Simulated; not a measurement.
The system is MoPt.

```xyz
2
Lattice="2.8215 0.0000 0.0000 -1.4107 2.4435 0.0000 0.0000 0.0000 4.5271" Properties=species:S:1:pos:R:3 pbc="T T T"
Pt    0.0000    1.6290    2.2635
Mo    1.4107    0.8145    0.0000
```

The cell comes from a database or a generator and needn't be the stable form of this composition.

| Quantity | Value |
| --- | --- |
| Program | unnamed code |
| Task | single point |
| Functional | PBEsol |
| Potentials or basis | built-in PAW |
| Cutoff | 420 eV (not typed: the program's choice for these potentials) |
| k mesh | 11 × 11 × 6 |
| Occupations | fermi-dirac, width 0.05 eV |
| Spin | no spin polarisation |

On this cell: pressure -10.9 GPa; largest force under 0.003 eV/Å; band gap on the k mesh none (metal or under the smearing width).

The same run follows on a disturbed copy (atoms moved at random, drawn with an rms of 0.05 Å):

```xyz
2
Lattice="2.8215 0.0000 0.0000 -1.4107 2.4435 0.0000 0.0000 0.0000 4.5271" Properties=species:S:1:pos:R:3 pbc="T T T"
Pt    0.0150    1.6379    2.2794
Mo    1.4444    0.8088    0.0595
```

Q: What changes?

A: The energy (extrapolated to zero smearing) moves by +5.0 meV/atom; pressure -10.6 GPa; largest force 0.412 eV/Å; band gap on the k mesh none (metal or under the smearing width).

Forces on the atoms (eV/Å):
```
Pt   0.092 -0.071  0.396
Mo  -0.092  0.071 -0.395
```

Stress tensor (GPa, compression positive):
```
-11.16   0.23   0.10
  0.23 -10.79  -0.08
  0.10  -0.08  -9.89
```

Caveats: the PAW data sets come from PBE, with cores solved anew for the run's functional, which leaves a small shift of forces and pressure.

Of two timed runs behind this (PBEsol single point; inputs of 2 atoms), the shorter took 3 s of wall time and the longer 21 s, on one thread of Intel Xeon at 2.3 GHz. Launch command: `dft run input.yaml --threads 1 --pin off --max-ram 3584MiB --backend cpu --events-out ev --progress --plain --runs-dir out`. The hosts were shared, and the program was a development build.
